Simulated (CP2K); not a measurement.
Runs of CP2K 2026.2 on MgSiP2. The structure is tetragonal, space group I-42d (No. 122). The conventional cell has a = 5.721 Å, b = 5.721 Å, c = 10.095 Å, α = 90.00°, β = 90.00°, γ = 90.00°. P (site symmetry 2) is surrounded by 2 Mg at 2.32 Å and 2 Si at 2.45 Å. Si (site symmetry -4) is surrounded by 4 P at 2.45 Å. Mg (site symmetry -4) has 4 P at 2.32 Å as nearest neighbours. 

```tsv
level	potentials or basis	smearing	EPS_DEFAULT	NGRIDS	points a segment of the path (NPOINTS)	gap on the mesh (eV)	pressure (GPa)	largest force (eV/Å)
LDA	GTH_POTENTIALS P GTH-PADE-q5, Si GTH-PADE-q4, Mg GTH-PADE-q10; TZVP-MOLOPT-PBE-GTH basis	fermi-dirac 0.0259 eV	1.0E-9	4	10	0.66	(b)	4.00
TB-mBJ	POTENTIAL_UZH P GTH-PBE-q5, Si GTH-PBE-q4, Mg GTH-PBE-q10; TZVP-MOLOPT-PBE-GTH basis	fermi-dirac 0.05 eV	1.0E-9	4	6	1.20	-	-
PBEsol	POTENTIAL_UZH P GTH-PBE-q5, Si GTH-PBE-q4, Mg GTH-PBE-q10; TZVP-MOLOPT-PBE-GTH basis	fermi-dirac 0.01 eV	1.0E-10	4	10	(c)	2.7	4.07
r2SCAN	POTENTIAL_UZH P GTH-SCAN-q5, Si GTH-SCAN-q4, Mg GTH-SCAN-q10; TZVP-MOLOPT-SCAN-GTH basis	fermi-dirac 0.01 eV	1.0E-10	5	8	(a)	2.6	4.31
```

Alike in all rows: task band structure; no spin polarisation; cell as given; k mesh 7 × 7 × 7.

Problem. Fill in the values left out.

Solution. (a) 1.00; (b) 0.4; (c) 0.69.

Caveats: the basis of atomic orbitals isn't converged, which shifts pressures, moduli and gaps; forces of over 1 eV/Å show positions far from the minimum, so gaps and moduli don't describe the material at rest (some runs); the potentials were made for another functional, which shifts forces and pressure (some runs); this is a model potential without an energy functional, so only levels have meaning (some runs).

Runs at the PBE level aren't shown here.

Wall time of the runs with 8 atoms in the input: LDA band structure, 58 s; PBEsol band structure, 74 s; r2SCAN band structure, 98 s; TB-mBJ band structure, 3.9 min. They ran on 3 MPI ranks of Arm Neoverse V1. Launch command: `OMP_NUM_THREADS=1 mpirun -n 3 cp2k.psmp -i mgsip2_bands.inp -o mgsip2_bands.out`. This isn't a like-for-like benchmark. The hosts were shared with other jobs.
